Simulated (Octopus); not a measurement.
# CsH (Fm-3m) in Octopus: reference runs, part 2 of 2

Octopus 16.4. Earlier steps stand in the parts before.

### 10 Single point, PBEsol

Contents of inp:

```
CalculationMode = gs
UnitsOutput = eV_Angstrom
PeriodicDimensions = 3
ExperimentalFeatures = yes
PseudopotentialSet = pseudodojo_pbesol
%LatticeParameters
 1*angstrom | 1*angstrom | 1*angstrom
%
%LatticeVectors
 0 | 3.188 | 3.188
 3.188 | 0 | 3.188
 3.188 | 3.188 | 0
%
%ReducedCoordinates
 "Cs" | 0 | 0 | 0
 "H" | 0.5 | 0.5 | 0.5
%
%Spacing
 0.14089103*angstrom | 0.14089103*angstrom | 0.14089103*angstrom
%
DerivativesOrder = 8
%KPointsGrid
 7 | 7 | 7
%
KPointsUseSymmetries = yes
XCFunctional = gga_x_pbe_sol + gga_c_pbe_sol
SmearingFunction = fermi_dirac
Smearing = 0.05*eV
ExtraStates = 6
Eigensolver = chebyshev_filter
ConvRelDens = 3e-7
MaximumIter = 120
%Output
 density | cube
 elf | cube
 potential | cube
%
```

Started as:

```
OMP_NUM_THREADS=1 octopus > out.log
```

It took 2.8 min on 1 thread of AMD EPYC 7R43 (Zen 3), shared host; peak memory 0.56 GiB.

Results (log left out):

```yaml
Free_energy: -651.9577 eV
Band_gap_on_the_k_mesh: 2.41 eV, direct
```

Levels at points of the mesh, in eV from the valence-band top:
```csv
k point,band 2,band 3,band 4,band 5,band 6,band 7,band 8,band 9
"(0.00, 0.00, 0.00)",-7.77,-7.77,-7.77,-1.66,5.26,5.26,5.26,5.93
```

Caveat: spin-orbit coupling is left out, which moves the levels of the heavy elements; an odd mesh through Γ misses points on the zone boundary, where band edges often lie.

### 11 Single point, PBEsol (atoms moved at random, drawn with an rms of 0.05 Å)

inp: that of step 10 with these lines changed.

```diff
@@ -14,4 +14,4 @@
 %ReducedCoordinates
- "Cs" | 0 | 0 | 0
- "H" | 0.5 | 0.5 | 0.5
+ "Cs" | 0.002085 | 0.009625 | 0.002207
+ "H" | 0.502404 | 0.492443 | 0.50701
 %
@@ -32,6 +32 @@
 MaximumIter = 120
-%Output
- density | cube
- elf | cube
- potential | cube
-%
```

Potentials or basis: pseudodojo_pbesol (PseudoDojo 0.4, PBEsol).

Started as:

```
OMP_NUM_THREADS=1 octopus > out.log
```

out.log:

```text
Running octopus

[... 13 lines left out ...]

Input: [AllElectronType = no]
Input: [PseudopotentialSet = pseudodojo_pbesol]
Reading Coordinates from ReducedCoordinates block

****************************** Species *******************************
  Species 'Cs'
    type             : pseudopotential
    file             : 'Cs.upf'
    file format      : UPF2
    valence charge   : 9.0
    atomic number    :  55
    form on file     : kleinman-bylander
    lmax             : 3
    llocal           : -1
[... 622 lines left out ...]
     11     146       10.605332    0.000000   ( 2.9E-02)
     11     155       10.618820    0.000000   ( 2.7E-02)
     11     117       10.621963    0.000000   ( 3.2E-02)
     11     156       10.631686    0.000000   ( 3.2E-02)
     11      52       10.649055    0.000000   ( 4.0E-02)
     11     153       10.714350    0.000000   ( 3.0E-02)
     11      85       10.752136    0.000000   ( 3.8E-02)

Density of states:

------------------------------%---------------------------------------
------------------------------%---------------------------------------
------------------------------%---------------------------------------
------------------------------%---------------------------------------
------------------------------%---------------------------------------
%-----------------------------%---------------------------------------
%----------------------------%%---------------------------------------
%----------------------------%%----------------%----------%--%--%-%%%-
%----------------------------%%%---------------%--------%%%%%%-%%%%%%-
%----------------------------%%%--------------%%%------%%%%%%%%%%%%%%%
                                                   ^

Fermi energy =     2.781595 eV

**********************************************************************

Info: SCF converged in   15 iterations

** Warning:
**   Some of the states are not fully converged!

Info: Number of matrix-vector products:      64500
Info: Finished writing information to 'restart/gs'.

Octopus emitted 3 warnings.
```

static/info:

```text
**

********************** Brillouin zone sampling ***********************
Dimensions of the k-point grid      =  7  7  7
Total number of k-points            = 343
[... 2286 lines left out ...]
      rel_energy =  5.07840577E-08 ( 0.00000000E+00)
      abs_dens =  1.31835151E-06 ( 0.00000000E+00)
      rel_dens =  1.31835151E-07 ( 3.00000000E-07)
      abs_evsum =  2.24662184E-05 ( 0.00000000E+00) [eV]
      rel_evsum =  2.95111064E-07 ( 0.00000000E+00)

Forces on the ions [eV/A]
 Ion                        x              y              z
   1        Cs  -1.84916143E-02   7.68733213E-03  -2.53510281E-02
   2         H   1.84916143E-02  -7.68733213E-03   2.53510281E-02
 ----------------------------------------------------------
 Max abs force   1.84916143E-02   7.68733213E-03   2.53510281E-02
   Total force   0.00000000E+00   0.00000000E+00   0.00000000E+00
```

Run time: 28 min. Hardware: 1 thread of AMD EPYC 7R43 (Zen 3), shared host; peak memory 3.5 GiB.

What came out:

| Item | Value |
| --- | --- |
| Free energy | -651.9566 eV |
| Largest force | 0.032 eV/Å |
| Band gap on the k mesh | 2.41 eV, direct |

Forces in eV/Å, atoms in the order of the input:
```
Cs  -0.018  0.008 -0.025
H    0.018 -0.008  0.025
```

Caveat: spin-orbit coupling is left out, which moves the levels of the heavy elements; an odd mesh through Γ misses points on the zone boundary, where band edges often lie.

### 12 Overview

| task | cell | grid spacing | gap on the mesh (eV) |
| --- | --- | --- | --- |
| equation of state | as given | - | - |
| single point | as given | 0.141 Å | 2.41 |
| single point | atoms moved at random, drawn with an rms of 0.05 Å | 0.141 Å | 2.41 |

Alike in all rows: level PBEsol; potentials or basis pseudodojo_pbesol (PseudoDojo 0.4, PBEsol); no spin polarisation; k mesh 7 × 7 × 7; smearing fermi-dirac 0.05 eV.

Caveats: spin-orbit coupling is left out, which moves the levels of the heavy elements (some runs); an odd mesh through Γ misses points on the zone boundary, where band edges often lie (some runs).

Total energies depend on the potentials used, so only differences within one code and one set of settings carry meaning.
